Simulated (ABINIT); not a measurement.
# BaSi2 (P-3m1) in ABINIT: optical spectrum with LDA

Aim: the optical spectrum of BaSi2 with LDA.

All numbers are computed with ABINIT 10.8.3 (patched build); they aren't measurements. Logs are shortened: lines on timing, memory, paths and dates and some standing lists are left out, and cuts for length are marked. The log counts tension as positive stress, the text compression.

## Step 1: The undisturbed crystal

Symmetry: P-3m1, No. 164, trigonal system. Conventional cell: a = 4.062 Å, b = 4.062 Å, c = 5.409 Å, α = 90.00°, β = 90.00°, γ = 120.00°. Around Ba (site symmetry -3m) lie 6 Si at 3.33 Å. Around Si (site symmetry 3m) lie 3 Si at 2.45 Å.

The cell is a database's computed one.

## Step 2: Optical spectrum, LDA (cell relaxed at zero pressure by an earlier run)

Contents of run.abi:

```
# Datasets
ndtset 3

# Pseudopotentials
pp_dirpath "./"
pseudos "Ba.upf, Si.upf"

# Structure
acell 7.5997174616 7.5997174456 9.6841254771
rprim
     1.0000000000     0.0000000000     0.0000000000
    -0.4999999998     0.8660254039     0.0000000000
     0.0000000000     0.0000000000     1.0000000000
ntypat 2
znucl 56 14
natom 3
typat 1 2 2
chkprim 0
chksymtnons 0
tolsym 1.0e-6
xred
            0.0            0.0            0.0
            1/3            2/3   0.4435849100
            2/3            1/3   0.5564150900

# Plane-wave basis
ecut 598.650497 eV
ecutsm 0.5

# k points
ngkpt 8 8 6
nshiftk 1
shiftk 0.0 0.0 0.5
istwfk *1

# Exchange and correlation
ixc 7

# Bands and occupations
occopt 3
tsmear 0.05 eV

# SCF cycle
nstep 80

# Output
iomode 3
prteig 0
prtebands 0

# Dataset 1: ground state
nband1 13
tolvrs1 1.0e-12
prtden1 1
prtwf1 0
kptopt1 1

# Dataset 2: empty bands at fixed density
iscf2 -3
getden2 1
nband2 19
nbdbuf2 4
tolwfr2 1.0e-12
nstep2 120
prtden2 0
kptopt2 1

# Dataset 3: wave functions and velocity matrix elements in the full zone
optdriver3 8
wfk_task3 "wfk_optics_fullbz"
getwfk3 2
nband3 15
kptopt3 1
prtevk3 1
inclvkb3 2
```

Contents of optic.abi:

```
&FILES
 ddkfile_1 = 'runo_DS3_1_EVK.nc',
 ddkfile_2 = 'runo_DS3_2_EVK.nc',
 ddkfile_3 = 'runo_DS3_3_EVK.nc',
 wfkfile = 'runo_DS3_WFK.nc'
/
&PARAMETERS
 broadening = 0.001837,
 domega = 0.002,
 maxomega = 0.8,
 scissor = 0.000000,
 tolerance = 0.002
/
&COMPUTATIONS
 num_lin_comp = 2,
 lin_comp = 11,33,
 num_nonlin_comp = 0
/
```

Potentials or basis: PseudoDojo NC SR LDA v0.4.1 standard.

Started as:

```console
$ abinit run.abi > log 2>&1
$ optic optic.abi > optic.log 2>&1
```

run.abo:

```text
.Version 10.8.3 of ABINIT
 DATASET    1 : space group P-3 m 1 (#164); Bravais hP (primitive hexag.)
================================================================================
 Values of the parameters that define the memory need for DATASET  1.
     intxc =       0    ionmov =       0      iscf =       7    lmnmax =       6
     lnmax =       6     mgfft =      45  mpssoang =       3    mqgrid =    3001
     natom =       3  nloc_mem =       1    nspden =       1   nspinor =       1
    nsppol =       1      nsym =      12    n1xccc =    2501    ntypat =       2
    occopt =       3   xclevel =       1
       mpw =        2404          nfft =       58320          nkpt =          45
================================================================================
================================================================================
[... 13 lines left out ...]
 DATASET    3 : space group P-3 m 1 (#164); Bravais hP (primitive hexag.)
================================================================================
 Values of the parameters that define the memory need for DATASET  3.
     intxc =       0    ionmov =       0      iscf =       7    lmnmax =       6
     lnmax =       6     mgfft =      45  mpssoang =       3    mqgrid =    3001
     natom =       3  nloc_mem =       1    nspden =       1   nspinor =       1
    nsppol =       1      nsym =      12    n1xccc =    2501    ntypat =       2
    occopt =       3   xclevel =       1
       mpw =        2404          nfft =       58320          nkpt =          45
================================================================================
================================================================================

--------------------------------------------------------------------------------
------------- Echo of variables that govern the present computation ------------
--------------------------------------------------------------------------------
 -outvars: echo values of preprocessed input variables --------
            acell      7.5997174616E+00  7.5997174456E+00  9.6841254771E+00 Bohr
              amu      1.37327000E+02  2.80855000E+01
          chkprim           0
      chksymtnons           0
             ecut      2.20000000E+01 Hartree
           ecutsm      5.00000000E-01 Hartree
           getden1          0
           getden2          1
           getden3          0
           getwfk1          0
           getwfk2          0
           getwfk3          2
             iscf1          7
             iscf2         -3
             iscf3          7
              ixc           7
           jdtset        1    2    3
         kptrlatt        8    0    0      0    8    0      0    0    6
          kptrlen      5.81047529E+01
            natom           3
            nband1         13
            nband2         19
            nband3         15
           nbdbuf1          0
           nbdbuf2          4
           nbdbuf3          0
           ndtset           3
            ngfft          36      36      45
             nkpt          45
            nstep1         80
            nstep2        120
            nstep3         80
             nsym          12
           ntypat           2
           occopt           3
        optdriver1          0
        optdriver2          0
        optdriver3          8
           prtden1          1
           prtden2          0
           prtden3          1
        prtebands           0
           prteig           0
           prtevk1          0
           prtevk2          0
           prtevk3          1
            prtwf1          0
            prtwf2          1
            prtwf3          1
            rprim      1.0000000000E+00  0.0000000000E+00  0.0000000000E+00
                      -4.9999999980E-01  8.6602540390E-01  0.0000000000E+00
                       0.0000000000E+00  0.0000000000E+00  1.0000000000E+00
           shiftk      0.00000000E+00  0.00000000E+00  5.00000000E-01
          spgroup         164
           tolsym      1.00000000E-06
           tolvrs1     1.00000000E-12
           tolvrs2     0.00000000E+00
           tolvrs3     0.00000000E+00
           tolwfr1     0.00000000E+00
           tolwfr2     1.00000000E-12
           tolwfr3     0.00000000E+00
[... 224 lines left out ...]
--- !BeginCycle
iteration_state: {dtset: 2, }
solver: {iscf: -3, nstep: 120, nline: 4, wfoptalg: 0, }
tolerances: {tolwfr: 1.00E-12, }
...

     iter   Etot(hartree)      deltaE(h)  residm     vres2
 Non-SCF case, kpt    1 (  0.00000  0.00000  0.08333), residuals and eigenvalues=
  2.28E-13  1.23E-13  6.10E-13  2.32E-13  1.59E-13  1.89E-13  8.18E-13  3.65E-13
  5.18E-13  5.66E-13  9.85E-13  7.86E-13  4.00E-13  3.52E-13  9.92E-13  1.24E-12
  9.06E-12  3.91E-07  2.79E-10
 -7.5968E-01 -2.2934E-01 -1.9938E-01 -1.9938E-01 -1.4937E-01  1.5361E-01
  1.8408E-01  1.8408E-01  2.2669E-01  2.6368E-01  3.2564E-01  3.2564E-01
  3.8545E-01  3.8545E-01  3.9950E-01  4.1922E-01  4.1922E-01  4.7577E-01
  5.0681E-01
 prteigrs : prtvol=0 or 1, do not print more k-points.

--- !ResultsGS
iteration_state: {dtset: 2, }
comment   : Summary of ground state results
lattice_vectors:
- [  7.5997175,   0.0000000,   0.0000000, ]
- [ -3.7998587,   6.5815484,   0.0000000, ]
- [  0.0000000,   0.0000000,   9.6841255, ]
lattice_lengths: [   7.59972,    7.59972,    9.68413, ]
lattice_angles: [ 90.000,  90.000, 120.000, ] # degrees, (23, 13, 12)
lattice_volume:   4.8437970E+02
convergence: {deltae:  0.000E+00, res2:  0.000E+00, residm:  9.957E-13, diffor:  0.000E+00, }
etotal    :  -3.67423951E+01
entropy   :   0.00000000E+00
fermie    :   2.58024885E-01
cartesian_stress_tensor: null
pressure_GPa: null
xred      :
- [  0.0000E+00,   0.0000E+00,   0.0000E+00, Ba]
- [  3.3333E-01,   6.6667E-01,   4.4358E-01, Si]
- [  6.6667E-01,   3.3333E-01,   5.5642E-01, Si]
cartesian_forces: null
force_length_stats: {min: null, max: null, mean: null, }
...

 Integrated electronic density in atomic spheres:
 ------------------------------------------------
 Atom  Sphere_radius  Integrated_density
    1        2.00000          5.25951286
    2        2.00000          1.74770165
    3        2.00000          1.74770165
================================================================================

 ----iterations are completed or convergence reached----

 Mean square residual over all n,k,spin=   48.798E-14; max=  99.565E-14
 reduced coordinates (array xred) for    3 atoms
       0.000000000000      0.000000000000      0.000000000000
       0.333333333333      0.666666666667      0.443584910000
       0.666666666667      0.333333333333      0.556415090000

 cartesian coordinates (angstrom) at end:
    1      0.00000000000000     0.00000000000000     0.00000000000000
    2      0.00000000335849     2.32187027178872     2.27320343900338
    3      2.01079864530525     1.16093513589436     2.85141506752648
 length scales=  7.599717461600  7.599717445600  9.684125477100 bohr
              =  4.021597287252  4.021597278785  5.124618506530 angstroms
 Eigenvalues (hartree) for nkpt=  45  k points:
 kpt#   1, nband= 19, wtk=  0.00521, kpt=  0.0000  0.0000  0.0833 (reduced coord)
  -0.75968   -0.22934   -0.19938   -0.19938   -0.14937    0.15361    0.18408    0.18408
   0.22669    0.26368    0.32564    0.32564    0.38545    0.38545    0.39950    0.41922
   0.41922    0.47577    0.50681
      occupation numbers for kpt#   1
   2.00000    2.00000    2.00000    2.00000    2.00000    2.00000    2.00000    2.00000
   2.00000    0.08789    0.00000    0.00000    0.00000    0.00000    0.00000    0.00000
   0.00000    0.00000    0.00000
 prteigrs : prtvol=0 or 1, do not print more k-points.

--- !EnergyTerms
iteration_state     : {dtset: 2, }
comment             : Components of total free energy in Hartree
kinetic             :  9.69446657038485E+00
hartree             :  3.09134618623529E+00
xc                  : -9.82361495074550E+00
Ewald energy        : -3.19226816603965E+01
psp_core            :  1.46011985256999E+00
local_psp           : -1.40442018924988E+01
non_local_psp       :  4.80253471701021E+00
internal            : -3.67420311774404E+01
'-kT*entropy'       : -3.63947325766445E-04
total_energy        : -3.67423951247662E+01
...

--- !EnergyTermsDC
iteration_state     : {dtset: 2, }
comment             : '"Double-counting" decomposition of free energy'
band_energy         : -1.90681965398695E+00
Ewald energy        : -3.19226816603965E+01
psp_core            :  1.46011985256999E+00
xc_dc               : -4.37264968866620E+00
internal            : -3.67420311504796E+01
'-kT*entropy'       : -3.63947325766445E-04
total_energy_dc     : -3.67423950978054E+01
...

================================================================================
== DATASET  3 ==================================================================

--- !DatasetInfo
iteration_state: {dtset: 3, }
dimensions: {natom: 3, nkpt: 45, mband: 15, nsppol: 1, nspinor: 1, nspden: 1, mpw: 2404, }
cutoff_energies: {ecut:  22.0, pawecutdg:  -1.0, }
electrons: {nelect:   1.80000000E+01, charge:   0.00000000E+00, occopt:   3.00000000E+00, tsmear:   1.83746611E-03, }
meta: {optdriver: 8, wfk_task: 7, }
...

 mkfilename : getwfk/=0, take file _WFK from output of DATASET   2.

 Exchange-correlation functional for the present dataset will be:
  LDA: Perdew-Wang 92 LSD fit to Ceperley-Alder data - ixc=7
  J.P.Perdew and Y.Wang, PRB 45, 13244 (1992)

--------------------------------------------------------------------------------

 Computation of velocity matrix elements (DDK)

 Parameters extracted from the Abinit header:
    ecut:     22.0
    nkpt:    384
    mband:   19
    nsppol:  1
    nspinor: 1
    useylm:  0
    inclvkb: 2
    bmin: 1, bmax: 19
    Computing diagonal and off-diagonal matrix elements
    Between band index bmin: 1, bmax: 19

== END DATASET(S) ==============================================================
================================================================================

 -outvars: echo values of variables after computation  --------
            acell      7.5997174616E+00  7.5997174456E+00  9.6841254771E+00 Bohr
           etotal1    -3.6742395098E+01
           etotal2    -3.6742395098E+01
           etotal3     0.0000000000E+00
            fcart1     1.5117166759E-27 -6.1095302226E-27  7.2280144832E-20
                       1.9652316787E-26  9.6006903179E-27 -1.2640234279E-03
                      -2.1164033463E-26 -3.4911600953E-27  1.2640234279E-03
            fcart3     0.0000000000E+00  0.0000000000E+00  0.0000000000E+00
                       0.0000000000E+00  0.0000000000E+00  0.0000000000E+00
                       0.0000000000E+00  0.0000000000E+00  0.0000000000E+00
            rprim      1.0000000000E+00  0.0000000000E+00  0.0000000000E+00
                      -4.9999999980E-01  8.6602540390E-01  0.0000000000E+00
                       0.0000000000E+00  0.0000000000E+00  1.0000000000E+00
           strten1     6.4970822880E-06  6.4970942019E-06 -1.1175602877E-05
                       0.0000000000E+00  0.0000000000E+00 -4.3696224288E-12
           strten3     0.0000000000E+00  0.0000000000E+00  0.0000000000E+00
                       0.0000000000E+00  0.0000000000E+00  0.0000000000E+00
           xangst      0.0000000000E+00  0.0000000000E+00  0.0000000000E+00
                       3.3584914346E-09  2.3218702718E+00  2.2732034390E+00
                       2.0107986453E+00  1.1609351359E+00  2.8514150675E+00
             xred      0.0000000000E+00  0.0000000000E+00  0.0000000000E+00
                       3.3333333333E-01  6.6666666667E-01  4.4358491000E-01
                       6.6666666667E-01  3.3333333333E-01  5.5641509000E-01
 Calculation completed.
```

It took 1.9 min on 1 thread of Intel Xeon at 2.70GHz, shared host; peak memory 0.35 GiB.

Results:

```yaml
Free_energy: -999.8115 eV
Pressure: 0.0 GPa
Largest_force: 0.065 eV/Å
```

Forces in eV/Å, atoms in the order of the input:
```
Ba   0.000  0.000  0.000
Si   0.000  0.000 -0.065
Si   0.000  0.000  0.065
```

Dielectric function (mean over the directions given):
| energy (eV) | real part | imaginary part |
| --- | --- | --- |
| 0.33 | 114.26 | 103.33 |
| 1.31 | 7.69 | 11.56 |
| 2.29 | 4.98 | 15.30 |
| 3.37 | 3.33 | 13.56 |
| 4.35 | -0.61 | 11.67 |
| 5.44 | -2.41 | 4.72 |
| 6.42 | -3.72 | 5.60 |
| 7.51 | -2.16 | 1.95 |
| 8.49 | -1.20 | 1.56 |
| 9.58 | -1.07 | 1.09 |
| 10.56 | -0.68 | 0.58 |
| 11.65 | -0.04 | 0.48 |
| 12.63 | 0.59 | 0.42 |
| 13.71 | 0.91 | 1.01 |
| 14.69 | 1.07 | 1.10 |
| 15.78 | 0.62 | 1.59 |
| 16.76 | -0.35 | 1.36 |
| 17.85 | -0.17 | 0.67 |
| 18.83 | -0.21 | 0.95 |
| 19.92 | 0.08 | 0.93 |

Caveat: the intraband (Drude) term is left out; this release of the barium file is off; spectra need much finer meshes, so this one isn't converged; independent-particle spectra lack excitons. The run has no spin-orbit coupling, so splittings on Ba are missing.
